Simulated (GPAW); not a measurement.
CdS (Greenockite):

```xyz
4
Lattice="4.1500 0.0000 0.0000 -2.0750 3.5940 0.0000 0.0000 0.0000 6.7370" Properties=species:S:1:pos:R:3 pbc="T T T"
Cd    2.0750    1.1980    3.3685
Cd    0.0000    2.3960    0.0000
S     2.0750    1.1980    5.8949
S     0.0000    2.3960    2.5264
```

- Program: GPAW 26.7.0
- Task: relaxation of cell and atoms
- Functional: PBEsol
- Dispersion: D3(BJ)
- Potentials or basis: PAW data sets generated in the run's folder for this functional
- Cutoff: 600 eV
- Basis: pw
- k mesh: 7 × 7 × 4
- Occupations: fermi-dirac, width 0.05 eV
- Spin: no spin polarisation

At the start: pressure -2.9 GPa; volume 25.12 Å³/atom.

Q: How do energy, volume and symmetry change on relaxing?

A: Over 6 steps the energy falls by 11.2 meV/atom and the volume is 23.94 Å³/atom (-4.7 %); space group P6_3mc (No. 186, to 0.05 Å).

Step by step:
```csv
step,energy change (eV),largest force (eV/Å),pressure (GPa),volume (Å³)
1,0.0000,0.0642,-2.91,100.48
2,-0.0087,0.0538,-2.65,99.99
3,-0.0443,0.0520,0.15,95.51
4,-0.0448,0.0354,-0.07,95.81
5,-0.0449,0.0256,-0.08,95.83
6,-0.0450,0.0017,-0.03,95.75
```

Final structure:
```yaml
crystal:
  lattice:
    - [4.08081, 0.00000, 0.00000]
    - [-2.04041, 3.53409, 0.00000]
    - [0.00000, 0.00000, 6.63911]
  atoms:
    - { symbol: Cd, position: [0.66667, 0.33333, 0.49924] }
    - { symbol: Cd, position: [0.33333, 0.66667, 0.99924] }
    - { symbol: S, position: [0.66667, 0.33333, 0.87576] }
    - { symbol: S, position: [0.33333, 0.66667, 0.37576] }
```

Caveat: the real-space grid changes only in steps as the cell moves.

Time and hardware: the PBEsol+D3(BJ) cell relaxation behind this (4 atoms in its input) needed 5.6 min on one thread of Arm Neoverse V1. The host was shared with other jobs.
